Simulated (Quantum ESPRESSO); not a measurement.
SnS2 (Berndtite-2T) under changes of volume

One of the cells (22.432 Å³/atom); the others are scaled copies at fixed shape and fractional positions:

```
Sn S
1.0
     3.63900    0.00000    0.00000
    -1.81950    3.15147    0.00000
     0.00000    0.00000    5.86800
Sn S
1 2
Direct
  0.00000 0.00000 0.00000
  0.66667 0.33333 0.75000
  0.33333 0.66667 0.25000
```

* Program: Quantum ESPRESSO 7.5
* Functional: PBEsol
* Potentials or basis: PseudoDojo 0.4.1 SR PBEsol standard
* Cutoff: 980 eV
* Density cutoff: 3918 eV
* k mesh: 8 × 8 × 5
* Occupations: fermi-dirac, width 0.05 eV
* Spin: no spin polarisation

```csv
volume (Å³/atom),energy over the lowest point (meV/atom),pressure (GPa),gap on the mesh (eV),largest force (eV/Å)
21.086,?,?,?,?
21.535,20.41,5.3,1.44,0.577
21.983,8.34,3.3,1.39,0.349
22.432,1.73,1.4,1.35,0.140
22.880,0.00,-0.2,1.31,0.052
23.329,2.62,-1.7,1.27,0.230
23.778,9.13,-3.0,1.23,0.393
```

Problem. What does the run at 21.086 Å³/atom give?

Solution. Energy over the lowest point 38.58 meV/atom; pressure 7.7 GPa; gap on the mesh 1.48 eV; largest force 0.824 eV/Å.

Worked out: A Birch-Murnaghan fit of order 3 (a polynomial in V^(-2/3)) to the other rows has its minimum at 22.83 Å³/atom with B0 = V·E''(V) = 80 GPa and B' = 4.8 at fixed shape and positions, which overstates the stiffness. It gives 38.65 meV/atom at 21.086 Å³/atom, against the run's 38.58, and -dE/dV = 7.7 GPa, against 7.7. A straight line through the other rows of the gap, of slope -2.09 eV per unit of ln V, extrapolates to 1.48 eV, against the run's 1.48.

Energies are extrapolated to zero smearing.

Caveats: spin-orbit coupling is left out, which moves the levels of the heavy elements; an odd mesh through Γ misses points on the zone boundary, where band edges often lie; this functional lacks dispersion, which binds the layers, so the pressure and a relaxed spacing across them are unreliable.

Timing: 7 timed runs behind this (PBEsol single point; inputs of 3 atoms) needed 53 to 63 s of wall time each (median 60 s), on one thread of Arm Neoverse V1. Launch command: `OMP_NUM_THREADS=1 pw.x -in pw.in > pw.out`. The hosts were shared with other jobs, which can slow a run.
